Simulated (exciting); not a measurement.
# TiPd (Pm-3m) in exciting: equation of state

How stiff is TiPd in PBEsol, and what volume does it want? The cell is scaled to several volumes.

All numbers are computed with exciting sodium; they aren't measurements. Logs are shortened: lines on timing, memory, paths and dates and some standing lists are left out, and cuts for length are marked.

### 1 The structure

The structure is cubic, space group Pm-3m (No. 221). The conventional cell has a = 3.180 Å, b = 3.180 Å, c = 3.180 Å, α = 90.00°, β = 90.00°, γ = 90.00°. Pd (site symmetry m-3m) has 8 Ti at 2.75 Å as nearest neighbours. Ti (site symmetry m-3m) is surrounded by 8 Pd at 2.75 Å.

### 2 Equation of state, PBEsol, 15.11 Å³/atom (volume scaled by 0.94)

input.xml reads:

```xml
<input>
  <title>TiPd</title>
  <structure speciespath="./" tshift="false">
    <crystal scale="1">
      <basevect>5.886655285824 0.000000000000 0.000000000000</basevect>
      <basevect>0.000000000000 5.886655285824 0.000000000000</basevect>
      <basevect>0.000000000000 0.000000000000 5.886655285824</basevect>
    </crystal>
    <species speciesfile="Pd.xml" rmt="2.3">
      <atom coord="0.000000000000 0.000000000000 0.000000000000"/>
    </species>
    <species speciesfile="Ti.xml" rmt="2">
      <atom coord="0.500000000000 0.500000000000 0.500000000000"/>
    </species>
  </structure>
  <groundstate do="fromscratch" ngridk="8 8 8" rgkmax="9" gmaxvr="14" lmaxapw="10" lmaxmat="10" lmaxvr="8" xctype="GGA_PBE_SOL" stype="Fermi Dirac" swidth="0.00183747" nempty="18" ValenceRelativity="iora*" epsengy="1e-05" epspot="1e-05" maxscl="60" outputlevel="normal"/>
</input>
```

Potentials or basis: all-electron LAPW+lo, shipped species files, valence relativity iora*.

Command:

```
$ OMP_NUM_THREADS=1 exciting_smp
```

INFO.OUT:

```text
================================================================================
EXCITING SODIUM started
[... 10 lines left out ...]

 Lattice vectors (cartesian) :
      5.8866552858      0.0000000000      0.0000000000
      0.0000000000      5.8866552858      0.0000000000
      0.0000000000      0.0000000000      5.8866552858

 Reciprocal lattice vectors (cartesian) :
      1.0673608360      0.0000000000      0.0000000000
      0.0000000000      1.0673608360      0.0000000000
      0.0000000000      0.0000000000      1.0673608360

 Unit cell volume                           :     203.9885611629
 Brillouin zone volume                      :       1.2160006033

 Species :    1 (Pd)
     parameters loaded from                 :    Pd.xml
     name                                   :    palladium
     nuclear charge                         :     -46.00000000
     electronic charge                      :      46.00000000
     atomic mass                            :  193991.79260000
     muffin-tin radius                      :       2.30000000
     # of radial points in muffin-tin       :     350

     atomic positions (lattice) :
       1 :   0.00000000  0.00000000  0.00000000

 Species :    2 (Ti)
     parameters loaded from                 :    Ti.xml
     name                                   :    titanium
     nuclear charge                         :     -22.00000000
     electronic charge                      :      22.00000000
     atomic mass                            :   87256.20311000
     muffin-tin radius                      :       2.00000000
     # of radial points in muffin-tin       :     350

     atomic positions (lattice) :
       1 :   0.50000000  0.50000000  0.50000000

 Total number of atoms per unit cell        :       2

 Spin treatment                             :    spin-unpolarised

 Number of Bravais lattice symmetries       :      48
 Number of crystal symmetries               :      48

 k-point grid                               :       8    8    8
 Total number of k-points                   :      35
 k-point set is reduced with crystal symmetries

 R^MT_min * |G+k|_max (rgkmax)              :       9.00000000
 Species with R^MT_min                      :       2 (Ti)
 Maximum |G+k| for APW functions            :       4.50000000
 Maximum |G| for potential and density      :      14.00000000

 G-vector grid sizes                        :      27    27    27
 Total number of G-vectors                  :    9459

 Maximum angular momentum used for
     APW functions                          :      10
     computing H and O matrix elements      :      10
     potential and density                  :       8
     inner part of muffin-tin               :       2

 Total nuclear charge                       :     -68.00000000
 Total electronic charge                    :      68.00000000
 Total core charge                          :      38.00000000
 Total valence charge                       :      30.00000000

 Number of empty states                     :      18
 Total number of valence states             :      34

 Maximum Hamiltonian size                   :     348
 Maximum number of plane-waves              :     322
 Total number of local-orbitals             :      26

 Exchange-correlation type                  :      22
     PBEsol, Phys. Rev. Lett. 100, 136406 (2008)
     Generalised gradient approximation (GGA)

[... 20 lines left out ...]
+ SCF iteration number :    1                                                  +
++++++++++++++++++++++++++++++++++++++++++++++++++++++++++++++++++++++++++++++++
 Total energy                               :     -5849.10774993
 _______________________________________________________________
 Fermi energy                               :         0.43684975
 Kinetic energy                             :      6157.07682846
 Coulomb energy                             :    -11824.42857849
 Exchange energy                            :      -177.87960118
 Correlation energy                         :        -3.87639872

 DOS at Fermi energy (states/Ha/cell)       :       155.88946692

 Electron charges :
     core                                   :        38.00000000
     core leakage                           :         0.00000014
     valence                                :        30.00000000
     interstitial                           :         5.13494657
     charge in muffin-tin spheres :
                  atom     1    Pd          :        42.02954911
                  atom     2    Ti          :        20.83550431
     total charge in muffin-tins            :        62.86505343
     total charge                           :        68.00000000

++++++++++++++++++++++++++++++++++++++++++++++++++++++++++++++++++++++++++++++++
+ SCF iteration number :    2                                                  +
++++++++++++++++++++++++++++++++++++++++++++++++++++++++++++++++++++++++++++++++
 Total energy                               :     -5926.48263623
 _______________________________________________________________
 Fermi energy                               :         0.44258153
 Kinetic energy                             :      6109.48054556
 Coulomb energy                             :    -11852.44893017
 Exchange energy                            :      -179.62099782
 Correlation energy                         :        -3.89325380

 DOS at Fermi energy (states/Ha/cell)       :        11.64399964

 Electron charges :
     core                                   :        38.00000000
     core leakage                           :         0.00000013
     valence                                :        30.00000000
     interstitial                           :         3.95376131
     charge in muffin-tin spheres :
                  atom     1    Pd          :        45.59861782
                  atom     2    Ti          :        18.44762086
     total charge in muffin-tins            :        64.04623869
     total charge                           :        68.00000000

 RMS change in effective potential (target) :  0.393413      ( 0.100000E-04)
 Absolute change in total energy   (target) :   77.3749      ( 0.100000E-04)
 Charge distance                   (target) :  0.105586      ( 0.100000E-04)

++++++++++++++++++++++++++++++++++++++++++++++++++++++++++++++++++++++++++++++++
+ SCF iteration number :    3                                                  +
++++++++++++++++++++++++++++++++++++++++++++++++++++++++++++++++++++++++++++++++
 Total energy                               :     -5906.46449968
 _______________________________________________________________
 Fermi energy                               :         0.42595042
 Kinetic energy                             :      6122.36367095
 Coulomb energy                             :    -11845.75198979
 Exchange energy                            :      -179.18811803
 Correlation energy                         :        -3.88806281

 DOS at Fermi energy (states/Ha/cell)       :        34.66132502

 Electron charges :
     core                                   :        38.00000000
     core leakage                           :         0.00000013
     valence                                :        30.00000000
     interstitial                           :         4.14355506
     charge in muffin-tin spheres :
                  atom     1    Pd          :        44.89995629
                  atom     2    Ti          :        18.95648865
     total charge in muffin-tins            :        63.85644494
     total charge                           :        68.00000000
[... 352 lines left out ...]
 DOS at Fermi energy (states/Ha/cell)       :        97.42681667

 Electron charges :
     core                                   :        38.00000000
     core leakage                           :         0.00000013
     valence                                :        30.00000000
     interstitial                           :         4.14737076
     charge in muffin-tin spheres :
                  atom     1    Pd          :        44.37902250
                  atom     2    Ti          :        19.47360674
     total charge in muffin-tins            :        63.85262924
     total charge                           :        68.00000000

 RMS change in effective potential (target) :  0.596125E-08  ( 0.100000E-04)
 Absolute change in total energy   (target) :  0.624404E-06  ( 0.100000E-04)
 Charge distance                   (target) :  0.143576E-08  ( 0.100000E-04)

++++++++++++++++++++++++++++++++++++++++++++++++++++++++++++++++++++++++++++++++
+ SCF iteration number :   17                                                  +
++++++++++++++++++++++++++++++++++++++++++++++++++++++++++++++++++++++++++++++++
 Total energy                               :     -5897.52188249
 _______________________________________________________________
 Fermi energy                               :         0.41029353
 Kinetic energy                             :      6128.33782209
 Coulomb energy                             :    -11842.90674754
 Exchange energy                            :      -179.06785761
 Correlation energy                         :        -3.88509944

 DOS at Fermi energy (states/Ha/cell)       :        97.42681254

 Electron charges :
     core                                   :        38.00000000
     core leakage                           :         0.00000013
     valence                                :        30.00000000
     interstitial                           :         4.14737075
     charge in muffin-tin spheres :
                  atom     1    Pd          :        44.37902248
                  atom     2    Ti          :        19.47360676
     total charge in muffin-tins            :        63.85262925
     total charge                           :        68.00000000

 RMS change in effective potential (target) :  0.184259E-08  ( 0.100000E-04)
 Absolute change in total energy   (target) :  0.423875E-06  ( 0.100000E-04)
 Charge distance                   (target) :  0.771960E-09  ( 0.100000E-04)

++++++++++++++++++++++++++++++++++++++++++++++++++++++++++++++++++++++++++++++++
| Convergency criteria checked for the last 2 iterations                       +
| Convergence targets achieved. Performing final SCF iteration                 +
++++++++++++++++++++++++++++++++++++++++++++++++++++++++++++++++++++++++++++++++
 Total energy                               :     -5897.52188226
 _______________________________________________________________
 Fermi energy                               :         0.41029353
 Kinetic energy                             :      6128.33782223
 Coulomb energy                             :    -11842.90674745
 Exchange energy                            :      -179.06785760
 Correlation energy                         :        -3.88509944

 DOS at Fermi energy (states/Ha/cell)       :        97.42681253

 Electron charges :
     core                                   :        38.00000000
     core leakage                           :         0.00000013
     valence                                :        30.00000000
     interstitial                           :         4.14737076
     charge in muffin-tin spheres :
                  atom     1    Pd          :        44.37902248
                  atom     2    Ti          :        19.47360677
     total charge in muffin-tins            :        63.85262924
     total charge                           :        68.00000000

++++++++++++++++++++++++++++++++++++++++++++++++++++++++++++++++++++++++++++++++
[... 12 lines left out ...]
| EXCITING SODIUM stopped                                                      =
================================================================================
```

Run time: 94 s. Hardware: 1 thread of Arm Neoverse V2, shared host; peak memory 0.13 GiB.

Results:

- Free energy: -160479.7745 eV
- Band gap on the k mesh: none (metal or under the smearing width)
- All electrons inside the program's atomic spheres: Pd 44.38; Ti 19.47 (radii Pd 2.3, Ti 2.0 bohr)

Caveat: the log's total energy holds no entropy term; the free energy is that total less TS from the occupations.

### 3 Equation of state, PBEsol, 15.44 Å³/atom (volume scaled by 0.96)

Changes to input.xml since step 2:

```diff
@@ -4,5 +4,5 @@
     <crystal scale="1">
-      <basevect>5.886655285824 0.000000000000 0.000000000000</basevect>
-      <basevect>0.000000000000 5.886655285824 0.000000000000</basevect>
-      <basevect>0.000000000000 0.000000000000 5.886655285824</basevect>
+      <basevect>5.928111970557 0.000000000000 0.000000000000</basevect>
+      <basevect>0.000000000000 5.928111970557 0.000000000000</basevect>
+      <basevect>0.000000000000 0.000000000000 5.928111970557</basevect>
     </crystal>
```

Potentials or basis: all-electron LAPW+lo, shipped species files, valence relativity iora*.

Command:

```
$ OMP_NUM_THREADS=1 exciting_smp
```

Run time: 88 s. Hardware: 1 thread of Arm Neoverse V2, shared host; peak memory 0.12 GiB.

Results (log left out):

| Item | Value |
| --- | --- |
| Free energy | -160479.7795 eV |
| Band gap on the k mesh | none (metal or under the smearing width) |
| All electrons inside the program's atomic spheres | Pd 44.36; Ti 19.46 (radii Pd 2.3, Ti 2.0 bohr) |

Caveat: the log's total energy holds no entropy term; the free energy is that total less TS from the occupations.

### 4 Equation of state, PBEsol, 15.76 Å³/atom (volume scaled by 0.98)

Changes to input.xml since step 3:

```diff
@@ -4,5 +4,5 @@
     <crystal scale="1">
-      <basevect>5.928111970557 0.000000000000 0.000000000000</basevect>
-      <basevect>0.000000000000 5.928111970557 0.000000000000</basevect>
-      <basevect>0.000000000000 0.000000000000 5.928111970557</basevect>
+      <basevect>5.968996793362 0.000000000000 0.000000000000</basevect>
+      <basevect>0.000000000000 5.968996793362 0.000000000000</basevect>
+      <basevect>0.000000000000 0.000000000000 5.968996793362</basevect>
     </crystal>
```

Command:

```
$ OMP_NUM_THREADS=1 exciting_smp
```

It took 2 min on 1 thread of Arm Neoverse V2, shared host; peak memory 0.12 GiB.

Results (log left out):

- Free energy: -160479.7716 eV
- Band gap on the k mesh: none (metal or under the smearing width)
- All electrons inside the program's atomic spheres: Pd 44.34; Ti 19.44 (radii Pd 2.3, Ti 2.0 bohr)

Caveat: the log's total energy holds no entropy term; the free energy is that total less TS from the occupations.

### 5 Equation of state, PBEsol, 16.08 Å³/atom

Changes to input.xml since step 4:

```diff
@@ -4,5 +4,5 @@
     <crystal scale="1">
-      <basevect>5.968996793362 0.000000000000 0.000000000000</basevect>
-      <basevect>0.000000000000 5.968996793362 0.000000000000</basevect>
-      <basevect>0.000000000000 0.000000000000 5.968996793362</basevect>
+      <basevect>6.009329076310 0.000000000000 0.000000000000</basevect>
+      <basevect>0.000000000000 6.009329076310 0.000000000000</basevect>
+      <basevect>0.000000000000 0.000000000000 6.009329076310</basevect>
     </crystal>
```

Command:

```
$ OMP_NUM_THREADS=1 exciting_smp
```

Wall time 1.9 min (1 thread of Arm Neoverse V2, shared host); peak memory 0.13 GiB.

The run converged. Its results:

- Free energy: -160479.7504 eV
- Band gap on the k mesh: none (metal or under the smearing width)
- All electrons inside the program's atomic spheres: Pd 44.32; Ti 19.43 (radii Pd 2.3, Ti 2.0 bohr)

Caveat: the log's total energy holds no entropy term; the free energy is that total less TS from the occupations.

(Part 1 of 2 ends here.)
